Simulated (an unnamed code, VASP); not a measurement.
**TiH in VASP and in the unnamed code**

```xyz
4
Lattice="2.9475 0.0000 0.0000 0.0000 2.9475 0.0000 0.0000 0.0000 4.5681" Properties=species:S:1:pos:R:3 pbc="T T T"
Ti    0.0000    1.4737    0.0000
Ti    1.4737    0.0000    2.2841
H     0.0000    0.0000    3.4261
H     0.0000    0.0000    1.1420
```

The cell comes from a database or a generator and needn't be the stable form of this composition.

Alike in both runs: task single point; functional PBE; k mesh 9 × 9 × 6; occupations fermi-dirac, width 0.05 eV; no spin polarisation.

|  | VASP | unnamed code |
| --- | --- | --- |
| version | VASP 6.6.1 | unnamed code |
| potentials or method | VASP PAW PBE potentials, release 64 (Ti_sv, H) | unnamed-code PAW |
| plane-wave cutoff (eV) | 520 | 420 |
| valence electrons in the cell | 26 | 26 |

```csv
,VASP,unnamed code,unnamed code less VASP
gap on the k mesh at the Fermi level (eV),none,none,-
pressure (GPa),1.0,1.1,+0.06
largest component of the traceless stress (GPa),0.65,0.63,-0.019
```

A gap of «none» marks a metal or a gap that the smearing closes.

Run times:

|  | VASP | unnamed code |
| --- | --- | --- |
| wall time | not given | 1.2 s |
| run on | 1 core | 2 threads |
| processor | Intel Xeon 6975P-C (Granite Rapids) | Intel Xeon Platinum 8375C (Ice Lake) |
| launch command | `mpirun -np 1 vasp_std > vasp.out` | `dft run input.yaml --threads 2 --pin off --max-ram 5120MiB --backend cpu --events-out ev --progress --plain --runs-dir out` |

Each run was timed once on a host shared with other jobs, which can slow it. A run may also have computed things that aren't shown. The unnamed code was a development build. These times show the scale of the cost.
